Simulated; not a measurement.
Response of LaMg to small distortions

```
La Mg
1.0
     3.96500    0.00000    0.00000
     0.00000    3.96500    0.00000
     0.00000    0.00000    3.96500
La Mg
1 1
Direct
  0.50000 0.50000 0.50000
  0.00000 0.00000 0.00000
```

Atom numbers follow the list: La1, Mg2.

The conventional cell has a = 3.965 Å, b = 3.965 Å, c = 3.965 Å, α = 90.00°, β = 90.00°, γ = 90.00°. La (atom 1) is surrounded by 8 Mg at 3.43 Å. Mg (atom 2) has 8 La at 3.43 Å as nearest neighbours.

The geometry is COD entry 9008820, unchecked; take it as a test cell.

Spin–orbit coupling is left out, though it moves levels of the heavy atoms by tenths of an eV or more.

These are results of an electronic-structure code, DFT, LDA, all-electron PAW with datasets made for the crystal, scalar-relativistic, not measurements.

Numerical set-up: a Γ-centred 10×10×10 k mesh, Fermi–Dirac smearing of 0.08 eV, cutoff 240 eV (chosen by the program for this cell), no spin polarisation.

The unchanged cell is at -2.71 GPa.

In a metal, stresses and small energies carry noise from the k mesh.

x, y and z are the Cartesian axes of the cell as listed; fractional coordinates follow a strain, and an engineering shear is twice the off-diagonal strain component.

(1) With this change (equal xy, yz and zx engineering shear strains of -2 %), what becomes of the energy and stress?

With equal xy, yz and zx engineering shear strains of -1 %: energy change under 1 meV/atom; stress change (xx, yy, zz, yz, xz, xy) 0.01, 0.01, 0.01, 0.35, 0.35, 0.35 GPa, compression positive.

(2) With this change (equal xy, yz and zx engineering shear strains of +1 %), what becomes of the energy and stress?

With equal xy, yz and zx engineering shear strains of +2 %: energy change +4 meV/atom; stress change (xx, yy, zz, yz, xz, xy) 0.04, 0.04, 0.04, -0.65, -0.65, -0.65 GPa, compression positive.

## Answers

(1) Energy change +4 meV/atom; stress change (xx, yy, zz, yz, xz, xy) 0.04, 0.04, 0.04, 0.71, 0.71, 0.71 GPa, compression positive.

(2) Energy change under 1 meV/atom; stress change (xx, yy, zz, yz, xz, xy) 0.01, 0.01, 0.01, -0.33, -0.33, -0.33 GPa, compression positive.

Cost: 5 timed runs behind this (inputs of 2 atoms) took 15 to 18 s of wall time each (median 17 s), on one thread of Arm Neoverse V2. Launch command: `dft run input.yaml --threads 1 --pin off --max-ram 3072MiB --backend cpu --events-out ev --progress --plain --runs-dir out`. The hosts were shared, and the program was a development build.
